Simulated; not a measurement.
# Run, Sr2H6Ru

input.yaml

```yaml
crystal:
  lattice:
    - [0.0, 3.841748, 3.841748]
    - [3.841748, 0.0, 3.841748]
    - [3.841748, 3.841748, 0.0]
  atoms:
    - { symbol: Ru, position: [0.0, 0.0, 0.0] }
    - { symbol: Sr, position: [0.25, 0.25, 0.25] }
    - { symbol: Sr, position: [0.75, 0.75, 0.75] }
    - { symbol: H, position: [0.777, 0.223, 0.223] }
    - { symbol: H, position: [0.223, 0.777, 0.223] }
    - { symbol: H, position: [0.223, 0.777, 0.777] }
    - { symbol: H, position: [0.777, 0.223, 0.777] }
    - { symbol: H, position: [0.223, 0.223, 0.777] }
    - { symbol: H, position: [0.777, 0.777, 0.223] }
  symmetry: { tolerance: 0.0003 }
kpoints:
  mp_grid: { grid: [6, 6, 6], shift: [0, 0, 0] }
  band_path:
    path:
      - [0.0, 0.0, 0.0]
      - [0.5, 0.0, 0.5]
      - [0.625, 0.25, 0.625]
      - [0.375, 0.375, 0.75]
      - [0.0, 0.0, 0.0]
      - [0.5, 0.5, 0.5]
      - [0.5, 0.25, 0.75]
      - [0.5, 0.0, 0.5]
    npoints: 8
magnetization:
  spin_polarized: false
scf:
  occupations: { method: fermi_dirac, width: 0.0864 }
  lower_state_search: "off"
  max_iter: 200
hamiltonian:
  pseudopotentials: { kind: paw }
  xc: pbe
basis:
  ecutwfc: 420
  fft_grid_basis: typed
output:
  forces: true
  stress: true
  eigenvalues: true
  bader: true
  populations: true
  elf: true
  write_potential: true
  volumetric_format: npy
  dos:
    e_range: [-12, 8]
    de: 0.05
    projected: { site_lists: { H: [H], Ru: [Ru], Sr: [Sr] } }
checkpoint:
  read: saved_state
```

The saved state is an earlier solution for the same cell, perhaps on another mesh. 

Excerpt of what it printed:

```
Pseudopotentials: kind: paw
Pseudopotential: Ru, paw, valence charge 16, recommended cutoff 420 eV (normal), Ru.paw
Pseudopotential: Sr, paw, valence charge 10, recommended cutoff 420 eV (normal), Sr.paw
Pseudopotential: H, paw, valence charge 1, recommended cutoff 420 eV (normal), H.paw
Functional definition: PBE
  exchange = pbe_x(kappa = kappa, mu = beta*pi^2/3)
  correlation = pbe_c(beta = beta)
Crystal: 9 atoms, lattice volume = 113.401 Å³
Basis set: ecut = 420 eV, 2229 PW (Γ), exchange–correlation on 80×80×80 points (8 copies of the dense FFT grid, shifted against one another)
Bands: 30, of which v1, the nominal top of the filled ones, is band 21 counted from 1 (20 counted from 0)
Symmetry: 48 space group operations
Space group: Fm-3m (ITA 225), of the structure as read, at distance tolerance 1.5e-3 Å
k-points: 16 of 216
Initial density: read from a saved state, or passed on in memory by an earlier SCF of this step, an earlier step, the calling program or the single point that the run made first
Functional: x = pbe(κ = 0.804, μ = 0.2195), c = pbe(β = 0.0667)
SCF iter   1: F=—  Δρ=6.77e-4  dr2=9.56e-4
SCF iter   2: F=—  Δρ=1.29e-3  dr2=3.59e-3  recentre
SCF iter   3: F=—  Δρ=1.93e-4  dr2=2.22e-5
SCF iter   4: F=—  Δρ=3.10e-5  dr2=3.45e-7
SCF iter   5: F=-13067.6374 eV  Δρ=3.48e-6  dr2=1.36e-8
Free energy (F): -13067.6374 eV
Harris-Foulkes:  -13067.6374 eV  (|F-HF|=9.86e-9)
Internal energy: -13067.6374 eV  (E = F + TS)
E sigma→0 (E₀):  -13067.6374 eV
Entropy (-TS):    0.0000 eV (-0.000 meV/atom)
Fermi energy:    7.6300 eV
--- Per-component energies (eV) ---
  E_band       = -483.2727
  E_kinetic    = 1086.7459
  E_local      = -4008.9182  (includes V_loc(G=0)·N_el)
  E_nonlocal   = 754.2458
  E_hartree    = 1313.4439
  E_xc         = -593.3966
  E_vxc        = -635.9912  (∫ρ·V_xc dr)
  E_paw        = -8852.7234  (= ΣΔE_a)
  E_vpaw       = -306.2307  (= ΣTr[D̂ρ^β])
  E_aug_tail   = -0.0073  (compensation charges beyond the density's cutoff)
  E_ewald      = -2767.0275
  E_smearing   =  0.0000  (= −TS)
--- Forces (eV/Å), atoms counted from 1 ---
  atom   1  Ru     0.0000     0.0000     0.0000
  atom   2  Sr     0.0000     0.0000     0.0000
  atom   3  Sr     0.0000     0.0000     0.0000
  atom   4  H      0.1467     0.0000     0.0000
  atom   5  H      0.0000     0.1467     0.0000
  atom   6  H     -0.1467     0.0000     0.0000
  atom   7  H      0.0000    -0.1467     0.0000
  atom   8  H      0.0000     0.0000     0.1467
  atom   9  H      0.0000     0.0000    -0.1467
--- Stress (GPa, compression-positive) ---
       -0.4499       0.0000       0.0000
        0.0000      -0.4499       0.0000
        0.0000       0.0000      -0.4499
  P = ⅓ Tr σ = -0.4499 GPa (-4.499 kbar)
--- Löwdin populations: 9 sites ---
  site symbol       q [e]
     0     Ru     16.3888
     1     Sr      8.4409
     2     Sr      8.4409
     3      H      1.3792
     4      H      1.3792
     5      H      1.3792
     6      H      1.3792
     7      H      1.3792
     8      H      1.3792
  spilling = 0.0108 (of n_electrons = 42.0000)
--- Bader charges: 9 sites ---
  site symbol  charge [e]  shift [e]
     0     Ru     -0.0172     0.0034
     1     Sr      1.4653     0.0000
     2     Sr      1.4653     0.0000
     3      H     -0.4855     0.0006
     4      H     -0.4855     0.0006
     5      H     -0.4856     0.0006
     6      H     -0.4856     0.0006
     7      H     -0.4856     0.0006
     8      H     -0.4856     0.0006
```

Origin: a database entry at a rescaled volume.

The run behind this (9 atoms in its input) took 52 s (wall time) on one thread (processor not recorded). The program was a development build.
